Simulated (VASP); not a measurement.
# FeSi2 in VASP: a series of runs, part 3 of 3

VASP 6.6.1. The steps go on from the part before.

**4. Single point, PBE ((0 0 1) slab cut from the bulk)**

INCAR reads:

```
ALGO = Fast
DIPOL = 0.5 0.5 0.500
EDIFF = 1E-7
ENCUT = 520
GGA = PE
IDIPOL = 3
ISIF = 2
ISMEAR = 0
LASPH = True
LCHARG = False
LDIPOL = True
LREAL = False
LWAVE = False
NBANDS = 34
NELM = 100
PREC = Accurate
SIGMA = 0.1
```

KPOINTS reads:

```
k-points
0
Gamma
  13 13 1
```

POSCAR reads:

```
FeSi2
1.0
    2.7028444333      0.0000000000      0.0000000000
    0.0000000000      2.7028444333      0.0000000000
    0.0000000000      0.0000000000     28.0770836853
Si Fe
6 3
Direct
    0.5000000000      0.5000000000      0.2671217597
    0.5000000000      0.5000000000      0.3668328457
    0.5000000000      0.5000000000      0.4501444570
    0.5000000000      0.5000000000      0.5498555430
    0.5000000000      0.5000000000      0.6331671543
    0.5000000000      0.5000000000      0.7328782403
    0.0000000000      0.0000000000      0.3169773027
    0.0000000000      0.0000000000      0.5000000000
    0.0000000000      0.0000000000      0.6830226973
```

Potentials or basis: VASP PAW PBE potentials, release 64 (Si, Fe).

The run is started by

```console
> cat potpaw_PBE.64/Si/POTCAR potpaw_PBE.64/Fe/POTCAR > POTCAR
> mpirun -np 1 vasp_std > vasp.out
```

OUTCAR:

```text
EDIFF = 1E-7
   ENCUT = 520
   GGA = PE
   ISIF = 2
   ISMEAR = 0
   LASPH = True
   LREAL = False
   NELM = 100
   PREC = Accurate

 ion  position               nearest neighbor table
   1  0.500  0.500  0.267-   7 2.37   7 2.37   7 2.37   7 2.37   2 2.80
   2  0.500  0.500  0.367-   3 2.34   7 2.37   7 2.37   7 2.37   7 2.37   1 2.80
   3  0.500  0.500  0.450-   2 2.34   8 2.37   8 2.37   8 2.37   8 2.37   4 2.80
   4  0.500  0.500  0.550-   5 2.34   8 2.37   8 2.37   8 2.37   8 2.37   3 2.80
   5  0.500  0.500  0.633-   4 2.34   9 2.37   9 2.37   9 2.37   9 2.37   6 2.80
   6  0.500  0.500  0.733-   9 2.37   9 2.37   9 2.37   9 2.37   5 2.80
   7  0.000  0.000  0.317-   2 2.37   2 2.37   2 2.37   2 2.37   1 2.37   1 2.37   1 2.37   1 2.37

   8  0.000  0.000  0.500-   3 2.37   4 2.37   3 2.37   4 2.37   3 2.37   4 2.37   3 2.37   4 2.37

   9  0.000  0.000  0.683-   5 2.37   5 2.37   5 2.37   5 2.37   6 2.37   6 2.37   6 2.37   6 2.37

  LATTYP: Found a simple tetragonal cell.
 ALAT       =     2.7028444333
 C/A-ratio  =    10.3879762148

  Lattice vectors:

 A1 = (   2.7028444333,   0.0000000000,   0.0000000000)
 A2 = (   0.0000000000,   2.7028444333,   0.0000000000)
 A3 = (   0.0000000000,   0.0000000000,  28.0770836853)

Analysis of symmetry for initial positions (statically):
=====================================================================
 Subroutine PRICEL returns:
 Original cell was already a primitive cell.

 Routine SETGRP: Setting up the symmetry group for a
 simple tetragonal supercell.

 Subroutine GETGRP returns: Found 16 space group operations
 (whereof 16 operations were pure point group operations)
 out of a pool of 16 trial point group operations.

The static configuration has the point symmetry D_4h.

Analysis of symmetry for dynamics (positions and initial velocities):
=====================================================================
 Subroutine PRICEL returns:
 Original cell was already a primitive cell.

 Routine SETGRP: Setting up the symmetry group for a
 simple tetragonal supercell.

 Subroutine GETGRP returns: Found 16 space group operations
 (whereof 16 operations were pure point group operations)
 out of a pool of 16 trial point group operations.

The dynamic configuration has the point symmetry D_4h.

 Subroutine INISYM returns: Found 16 space group operations
 (whereof 16 operations are pure point group operations),
 and found     1 'primitive' translations

----------------------------------------------------------------------------------------

                                     Primitive cell

  volume of cell :     205.1134

  direct lattice vectors                    reciprocal lattice vectors
     2.702844433  0.000000000  0.000000000     0.369980598  0.000000000  0.000000000
     0.000000000  2.702844433  0.000000000     0.000000000  0.369980598  0.000000000
     0.000000000  0.000000000 28.077083685     0.000000000  0.000000000  0.035616235

  length of vectors
     2.702844433  2.702844433 28.077083685     0.369980598  0.369980598  0.035616235

  position of ions in fractional coordinates (direct lattice)
     0.500000000  0.500000000  0.267121760
     0.500000000  0.500000000  0.366832846
     0.500000000  0.500000000  0.450144457
     0.500000000  0.500000000  0.549855543
     0.500000000  0.500000000  0.633167154
     0.500000000  0.500000000  0.732878240
     0.000000000  0.000000000  0.316977303
     0.000000000  0.000000000  0.500000000
     0.000000000  0.000000000  0.683022697

  ion indices of the primitive-cell ions
   primitive index   ion index
                 1           1
[... 73 lines left out ...]
   ICHARG =      2    charge: 1-file 2-atom 10-const
   ISPIN  =      1    spin polarized calculation?
   LNONCOLLINEAR =      F non collinear calculations
   LSORBIT =      F    spin-orbit coupling
   LASPH  =      T    aspherical Exc in radial PAW
   ENCUT  =  520.0 eV  38.22 Ry    6.18 a.u.   5.03  5.03 52.20*2*pi/ulx,y,z
   NELM   =    100;   NELMIN=  2; NELMDL= -5     # of ELM steps
   EDIFF  = 0.1E-06   stopping-criterion for ELM
   LREAL  =      F    real-space projection
   EDIFFG = 0.1E-05   stopping-criterion for IOM
   NSW    =      0    number of steps for IOM
   IBRION =     -1    ionic relax: 0-MD 1-quasi-New 2-CG
   NFREE  =      0    steps in history (QN), initial steepest desc. (CG)
   ISIF   =      2    stress and relaxation
   ISYM   =      2    0-nonsym 1-usesym 2-fastsym
   POTIM  = 0.5000    time-step for ionic-motion
   TEBEG  =    0.0;   TEEND  =   0.0 temperature during run
   PSTRESS=    0.0 pullay stress
   NELECT =      48.0000    total number of electrons
   NUPDOWN=      -1.0000    fix difference up-down
   EMIN   =  10.00;   EMAX   =-10.00  energy-range for DOS
   EFERMI =   0.00;   METHOD = LEGACY
   ISMEAR =     0;   SIGMA  =   0.10  broadening in eV -4-tet -1-fermi 0-gaus
   EFERMI_NEDOS =   21; number of points for ismear=-14 and -15
   IALGO  =     68    algorithm
   IMIX   =      4    mixing-type and parameters
     AMIX     =   0.40;   BMIX     =  1.00
     AMIX_MAG =   1.60;   BMIX_MAG =  1.00
  volume/ion in A,a.u.               =      22.79       153.80
  Fermi-wavevector in a.u.,A,eV,Ry     =   1.008844  1.906438 13.847541  1.017766
  Thomas-Fermi vector in A             =   2.141735
   LORBIT       =      0    0 simple, 1 ext, 2 COOP (PROOUT), +10 PAW based schemes
   GGA     = PE    functional components
   LHFCALC =     F    Hartree Fock is set to
   AEXX    =    0.0000 exact exchange contribution
   IVDW    =     0    specifies the selected vdW correction
   LEPSILON=     F    determine dielectric tensor
   LRPA    =     F    only Hartree local field effects (RPA)
 non-spin polarized calculation
 RMM-DIIS sequential band-by-band and
 Gauss-broadening in eV      SIGMA  =   0.10
  energy-cutoff  :      520.00
  volume of cell :      205.11
 maximum number of plane-waves:      5581
   NGX = 11   NGY = 11   NGZ =105

 dipolmoment           0.000000      0.000000     -0.000000 electrons x Angstroem

 number of electron      48.0000016 magnetization

 dipolmoment           0.000000      0.000000      0.000000 electrons x Angstroem

 Free energy of the ion-electron system (eV)
  ---------------------------------------------------
  ext. energy  EPLUGINS =         0.00000000
  ---------------------------------------------------
  free energy    TOTEN  =       -58.60117536 eV

  energy without entropy =      -58.56858959  energy(sigma->0) =      -58.58488248

 E-fermi :   2.9464     XC(G=0):  -7.1772

 val. band max:        2.9231150441   @ k =   0.4615   0.3077   0.0000
 cond. band min:       2.9528834840   @ k =   0.2308   0.0769   0.0000
 fundamental gap:      0.0297684399
 Fermi energy:         2.9464106416

 k-point     1 :       0.0000    0.0000    0.0000
  band No.  band energies     occupation
      1     -10.7131      2.00000
      2     -10.2645      2.00000
      3      -9.6411      2.00000
      4      -8.5955      2.00000
      5      -7.5024      2.00000
      6      -6.4590      2.00000
[... 877 lines left out ...]
     33       6.1392      0.00000
     34       6.1966      0.00000

 [... further k-points ...]

------------------------ aborting loop because EDIFF is reached ----------------------------------------

 vacuum level on the upper side and lower side of the slab       (xc-potential included)        -0.092        -0.092

  FORCE on cell =-STRESS in cart. coord.  units (eV):
  Direction    XX          YY          ZZ          XY          YZ          ZX
  --------------------------------------------------------------------------------------
  -------------------------------------------------------------------------------------
  Total       -0.1825017     -0.1825017      3.5319676      0.0000000      0.0000000     -0.0000000
  in kB       -1.4255534     -1.4255534     27.5888249      0.0000000      0.0000000     -0.0000000
  external PRESSURE =       8.2459060 kB  Pullay stress =       0.0000000 kB

 VOLUME and BASIS-vectors are now :
 -----------------------------------------------------------------------------
  energy-cutoff  :      520.00
  volume of cell :      205.11
      direct lattice vectors                 reciprocal lattice vectors
     2.702844433  0.000000000  0.000000000     0.369980598  0.000000000  0.000000000
     0.000000000  2.702844433  0.000000000     0.000000000  0.369980598  0.000000000
     0.000000000  0.000000000 28.077083685     0.000000000  0.000000000  0.035616235

 POSITION                                       TOTAL-FORCE (eV/Angst)
 -----------------------------------------------------------------------------------
      1.35142      1.35142      7.50000         0.000000     -0.000000     -1.251942
      1.35142      1.35142     10.29960         0.000000      0.000000     -0.339196
      1.35142      1.35142     12.63874        -0.000000      0.000000      0.103891
      1.35142      1.35142     15.43834         0.000000      0.000000     -0.103891
      1.35142      1.35142     17.77749         0.000000      0.000000      0.339196
      1.35142      1.35142     20.57708         0.000000      0.000000      1.251942
      0.00000      0.00000      8.89980        -0.000000      0.000000      1.465226
      0.00000      0.00000     14.03854         0.000000      0.000000     -0.000000
      0.00000      0.00000     19.17729         0.000000      0.000000     -1.465226
 -----------------------------------------------------------------------------------
    total drift:                               -0.000000     -0.000000      0.000000

  FREE ENERGIE OF THE ION-ELECTRON SYSTEM (eV)
  ---------------------------------------------------
  free  energy   TOTEN  =       -58.6011753598 eV

  energy  without entropy=      -58.5685895919  energy(sigma->0) =      -58.58488248

 vacuum level on the upper side and lower side of the slab         8.215         8.215
```

Run time: 4 min. Hardware: 1 thread of AMD EPYC 9R45 (Zen 5), shared host; peak memory 0.34 GiB.

What came out:

| Item | Value |
| --- | --- |
| Free energy | -58.6012 eV |
| Largest force | 1.465 eV/Å |
| Band gap on the k mesh | none (metal or under the smearing width) |

Forces in eV/Å, atoms in the order of the input:
```
Si   0.000  0.000 -1.252
Si   0.000  0.000 -0.339
Si   0.000  0.000  0.104
Si   0.000  0.000 -0.104
Si   0.000  0.000  0.339
Si   0.000  0.000  1.252
Fe   0.000  0.000  1.465
Fe   0.000  0.000  0.000
Fe   0.000  0.000 -1.465
```

Spin polarisation is off, so any magnetic state and its effect on volume and gap are missing.

**5. Summary**

| potentials or basis | cell | k mesh | dipole correction | gap on the mesh (eV) | largest force (eV/Å) |
| --- | --- | --- | --- | --- | --- |
| VASP PAW PBE potentials, release 64 (Si, Fe) | (0 0 1) slab, atoms relaxed | 13 × 13 × 1 | yes | none | 0.03 |
| VASP PAW PBE potentials, release 64 (Fe, Si) | bulk in the cell of the (0 0 1) plane | 13 × 13 × 7 | no | none | 0.01 |
| VASP PAW PBE potentials, release 64 (Si, Fe) | (0 0 1) slab cut from the bulk | 13 × 13 × 1 | yes | none | 1.47 |

Alike in all rows: task single point; level PBE; no spin polarisation; cutoff (eV) 520; smearing gaussian 0.1 eV.

Absolute energies hang on the potentials; compare differences alone.
